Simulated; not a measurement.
# TiFeH$_{2}$: settings compared

Launch command:

```bash
dft run input.yaml --threads 1 --pin off --max-ram 2560MiB --backend cpu --events-out ev --progress --plain --runs-dir out
```

The input file (plane waves):

```yaml
crystal:
  lattice:
    - [4.772628, 0.0, 0.0]
    - [-0.584404, 4.72548, 0.0]
    - [0.0, 0.0, 2.873917]
  atoms:
    - { symbol: H, position: [0.0, 0.0, 0.0] }
    - { symbol: Ti, position: [0.274, 0.231, 0.5] }
    - { symbol: Ti, position: [0.726, 0.769, 0.5] }
    - { symbol: H, position: [0.5, 0.0, 0.0] }
    - { symbol: H, position: [0.0, 0.5, 0.5] }
    - { symbol: H, position: [0.5, 0.5, 0.0] }
    - { symbol: Fe, position: [0.2, 0.736, 0.0] }
    - { symbol: Fe, position: [0.8, 0.264, 0.0] }
  symmetry: { tolerance: 0.0003 }
kpoints:
  mp_grid: { grid: [4, 4, 6], shift: [0, 0, 0] }
magnetization:
  spin_polarized: false
scf:
  occupations: { method: cold, width: 0.2242 }
hamiltonian:
  pseudopotentials: { kind: paw }
  xc: r2scan
basis:
  ecutwfc: 500
output:
  forces: true
  stress: true
  eigenvalues: true
  write_density: true
  write_potential: true
  elf: true
  volumetric_format: npy
```

Origin of the cell: a database entry, scaled a little.

Output of this run (shortened):

```
SCF iter   1: F=—  HF=-14044.950481 eV  Δρ=4.38e-2  dr2=1.76e0  dr2_τ=1.88e-1
SCF iter   2: F=—  HF=-14045.618691 eV  S|Δr|=    0.00e0  Δρ=1.36e-1  dr2=1.39e1  dr2_τ=3.03e-1  defer=37  recentre
SCF iter   3: F=—  HF=-14045.038050 eV  S|Δr|=    0.00e0  Δρ=2.12e-2  dr2=4.05e-1  dr2_τ=2.39e-3  defer=37
SCF iter   4: F=—  HF=-14045.015311 eV  S|Δr|=    0.00e0  Δρ=4.81e-3  dr2=8.16e-3  dr2_τ=6.73e-4  defer=38
SCF iter   5: F=—  HF=-14045.016997 eV  S|Δr|=    0.00e0  Δρ=1.73e-3  dr2=1.04e-3  dr2_τ=9.85e-5  defer=38
[… 2 lines left out …]
SCF iter   8: F=—  HF=-14045.017513 eV  S|Δr|=    0.00e0  Δρ=2.31e-4  dr2=2.67e-5  dr2_τ=6.17e-7  defer=38
SCF iter   9: F=—  HF=-14045.017506 eV  S|Δr|=    0.00e0  Δρ=1.06e-4  dr2=6.09e-6  dr2_τ=1.41e-7  defer=38
SCF iter  10: F=—  HF=-14045.017506 eV  S|Δr|=    0.00e0  Δρ=1.74e-5  dr2=2.83e-7  dr2_τ=9.27e-9  defer=38
SCF iter  11: F=—  HF=-14045.017506 eV  S|Δr|=    0.00e0  Δρ=1.07e-5  dr2=1.01e-7  dr2_τ=9.57e-10
SCF iter  12: F=-14045.017506 eV  HF=-14045.017506 eV  S|Δr|=    0.00e0  Δρ=2.13e-6  dr2=2.84e-9  dr2_τ=5.03e-11
SCF 1 converged in 12 iterations: F = -14045.017506 eV  dr2 = 2.84e-9
SCF converged after 12 iterations
Stability not checked: this state was not tested for a lower state beside it, because cold or Methfessel-Paxton smearing, or corrected tetrahedra, fill the levels in a way that the test cannot read (fill_not_monotonic; […]
Free energy (F): -14045.017506 eV
Harris-Foulkes:  -14045.017506 eV  (|F-HF|=1.93e-9)
Internal energy: -14044.998838 eV  (E = F + TS)
E sigma→0 (E₀):  -14045.011283 eV
Entropy (-TS):   -0.018669 eV (-2.334 meV/atom)
Fermi energy:    14.670991 eV
--- Per-component energies (eV) ---
  E_band       = -882.691951
  E_kinetic    = 1308.204553
  E_local      = -6499.205163  (includes V_loc(G=0)·N_el)
  E_nonlocal   = 457.052951
  E_hartree    = 2731.506522
  E_xc         = -451.467237
  E_vxc        = -657.747356  (∫ρ·V_xc dr)
  E_paw        = -4868.632119  (= ΣΔE_a)
  E_vpaw       = -999.581697  (= ΣTr[D̂ρ^β])
  E_aug_tail   = -0.001033  (compensation charges beyond the density's cutoff)
  E_vtau       = 45.570574  (kinetic-family band-sum trace: ∫τ·v_τ [+ j·A + Jᵃ·Aᵃ] dr)
  E_ewald      = -6721.371447
  E_core_change = -1.085864  (= ΣΔE_core)
  E_smearing   = -0.018669  (= −TS)
  Σ components = -14045.017506   (vs F -14045.017506, Δ=0.00e0)
[… 4 lines left out …]
  atom   4  H      0.000000     0.000000     0.000000
  atom   5  H      0.000000     0.000000     0.000000
  atom   6  H     -0.000000     0.000000     0.000000
  atom   7  Fe     0.229638    -1.119309     0.000000
  atom   8  Fe    -0.229638     1.119309     0.000000
  max |Σ_I F_I| component: 5.55e-17 eV/Å
--- Stress (GPa, compression-positive) ---
      -15.751383      -0.363440       0.000000
       -0.363441     -15.983958       0.000000
        0.000000       0.000000     -15.918625
  P = ⅓ Tr σ = -15.8847 GPa (-158.847 kbar)
```

The same input was run again with these changes:

1. `kpoints.mp_grid.shift` [0, 0, 0] → [0.5, 0.5, 0.5]; `scf.mixing.preconditioner` default → none
2. `scf.mixing.preconditioner` default → kerker; `kpoints.mp_grid.grid` [4, 4, 6] → [3, 3, 4]
3. `scf.mixing.preconditioner` default → kerker_dos; `hamiltonian.xc` r2scan → pbesol
4. `kpoints.mp_grid.shift` [0, 0, 0] → [0.5, 0.5, 0.5]; `scf.lower_state_search` default → "off"

| run | end | SCF iterations | P (GPa) | max force component (eV/Å) | moment (μB) | ΔE(σ→0) (meV/atom) |
| --- | --- | --- | --- | --- | --- | --- |
| base | converged | 12 | -15.88 | 1.119 | – | 0 |
| 1 | converged | 12 | -15.95 | 1.102 | – | -1.20 |
| 2 | converged | 11 | -16.17 | 0.993 | – | -7.86 |
| 3 | converged | 11 | -17.94 | 1.113 | – | – |
| 4 | converged | 11 | -15.95 | 1.102 | – | -1.20 |

Energies are compared only where functional, datasets, charge and starting cell are the same.

Not properties of the system: run 2 (too coarse or loose: `kpoints.mp_grid.grid` = [3, 3, 4]).

Caveats of the base run: no spin polarisation, so a magnetic state may lie lower; the k mesh is coarse if the cell is a metal; wide smearing.

Time of the base run: 25 s on 1 thread of Arm Neoverse V1 (shared host), peak memory 0.53 GiB, from the program's own first density.
